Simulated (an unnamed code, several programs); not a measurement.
A 4-atom cell of Zn2SeS (P-4m2) from a materials database, relaxed with PBE in the unnamed code (plane waves, PAW): space group P-4m2 (No. 115), tetragonal; conventional cell a = 3.951 Å, c = 5.584 Å, 21.80 Å³ an atom. Around Zn lie 2 S at 2.38 Å and 2 Se at 2.46 Å; around Se lie 4 Zn at 2.46 Å; around S lie 4 Zn at 2.38 Å. The cell was then scaled with its shape and fractional coordinates held, which makes it stiffer than a relaxed compression. (Simulation; spin polarisation is off.)

```tsv
V (Å³/atom)	E (meV/atom)
20.488	17.57
21.796	0.00
22.450	3.49
23.104	13.50
```

(1) Pass a cubic E = c₀ + c₁u + c₂u² + c₃u³, with u = V − 21.959 Å³, through these points.

(2) Where is the minimum, and what bulk modulus follows?

(3) Predict the energy and the pressure at the withheld volume, 21.142 Å³.

## Answers

(1) c₀ = 0.19, c₁ = +2.617, c₂ = 8.717, c₃ = -0.7433 (meV and Å³).

(2) dE/du = 0 at u = -0.147, so V₀ = 21.81 Å³. B = V₀ d²E/dV² = 21.81 × (2c₂ + 6c₃u) = 21.81 × 18.091 = 395 meV/Å³, and 1 meV/Å³ is 0.16022 GPa: 63 GPa. A third-order Birch-Murnaghan fit to all five points gives 21.81 Å³ and 63 GPa.

(3) With u = -0.817: E ≈ 4.28 meV and P = −dE/dV ≈ +2.10 GPa. The run gives 4.24 meV and, from its stress, +2.09 GPa.

Cost: 5 of the runs behind this (PBE single point; inputs of 4 atoms) took 3.5 to 4 s of wall time each (median 3.9 s), on 2 threads of Arm Neoverse V1. Launch command: `dft run input.yaml --threads 2 --pin off --max-ram 2764MiB --backend cpu --events-out ev --progress --plain --runs-dir out`. The hosts were shared, so the times are rough. The unnamed code was a development build.
